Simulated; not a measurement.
# AlGaN₂: the gap under strain, fitted and tested

Plane-wave DFT, PBEsol, scalar-relativistic PAW potentials, cutoff 420 eV, no spin-orbit coupling; no spin polarisation. AlGaN₂ in space group P3m1, a structure that wasn't matched to a measured phase. Strain along c alone; the other axes held, atoms relaxed (conventional cell); Kohn–Sham gaps sought over the whole zone.

```tsv
strain (%)	space group	gap (eV)
-6.0	P3m1	3.064
-4.0	P3m1	3.030
-2.0	P3m1	2.980
+0.0	P3m1	2.816
+2.0	P3m1	2.595
+4.0	P3m1	2.363
+6.0	P3m1	?
```

Fit the given gaps and predict the missing one.

Next to zero the slopes are -82 meV per % on the compressed side and -110 on the stretched side. The slope drops near zero while the symmetry stays the same, the mark of two bands or valleys crossing at an edge, so only the side of the missing row is fitted, by a line: E_g = 2.818 -0.1132 ε eV (ε in %; scatter 3 meV). At +6.0 % this gives 2.139 eV; the run gave 2.125 eV, 14 meV away. The fit holds.

Cost: about 3.9 core-minutes for the runs cited, on Arm Neoverse V2 (shared hosts).